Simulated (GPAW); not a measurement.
Wanted: an ASE script for a GPAW 26.7.0 run.

```yaml
Task: band structure
Functional: r4SCAN
Potentials_or_basis: GPAW PAW data sets (gpaw-data 1.2.1)
Cutoff: 800 eV
Basis: pw
k_mesh: 10 × 10 × 10
Occupations: fermi-dirac, width 0.05 eV
Spin: no spin polarisation
Maxiter: 150
Band_path: GXWKGLUWLK,UX
Band_points: 60
```

The structure of SiC (Moissanite 3C) lies in POSCAR:

```
SiC
1.0
    0.0000000000      2.1790000000      2.1790000000
    2.1790000000      0.0000000000      2.1790000000
    2.1790000000      2.1790000000      0.0000000000
Si C
1 1
Direct
    0.0000000000      0.0000000000      0.0000000000
    0.7500000000      0.7500000000      0.7500000000
```

One way to write it, as run:

run.py

```python
from ase.dft.bandgap import bandgap
from ase.io import read, write
from ase.units import GPa
from gpaw import GPAW, PW

atoms = read('POSCAR')

calc = GPAW(mode=PW(800),
            xc='MGGA_X_R4SCAN+MGGA_C_R2SCAN',
            kpts={'size': (10, 10, 10), 'gamma': True},
            occupations={'name': 'fermi-dirac', 'width': 0.05},
            nbands=11,
            convergence={'density': 1e-05, 'energy': 1e-05},
            maxiter=150,
            txt='gpaw.txt')
atoms.calc = calc
energy = atoms.get_potential_energy()
forces = atoms.get_forces()
stress = atoms.get_stress()
calc.write('gs.gpw')
write('result.traj', atoms)
print(f'Energy: {energy:.6f} eV')
print('Forces (eV/A):')
print(forces.round(4))
print('Stress (GPa):', (stress / GPa).round(3))
print('Fermi level:', round(calc.get_fermi_level(), 4), 'eV')
print(f'Gap: {bandgap(calc)[0]:.4f} eV, direct: {bandgap(calc, direct=True)[0]:.4f} eV')

path = atoms.cell.bandpath('GXWKGLUWLK,UX', npoints=60, eps=1e-4)
bs_calc = calc.fixed_density(kpts=path, symmetry='off', nbands=19,
                             convergence={'bands': 'CBM+6.0', 'eigenstates': 1e-6}, txt='bands.txt')
bs = bs_calc.band_structure()
bs.write('bs.json')
print(f'Gap on the path: {bandgap(bs_calc)[0]:.4f} eV')
```

Potentials or basis: GPAW PAW data sets (gpaw-data 1.2.1), pw.

Run with:

```bash
$ OMP_NUM_THREADS=1 python run.py
```

It gave:

- Pressure: 1.2 GPa
- Band gap on the k mesh: 1.72 eV, indirect (least direct gap 5.06 eV)
- Band gap along the path: 1.72 eV, indirect (least direct gap 5.06 eV)

Caveat: the PAW data sets were made with another functional, which shifts forces and pressure a little.

It took 86 s on 1 thread of Intel(R) Xeon(R) Platinum 8259CL CPU @ 2.50GHz (Skylake/Cascade Lake) (shared host), peak memory 0.24 GiB.
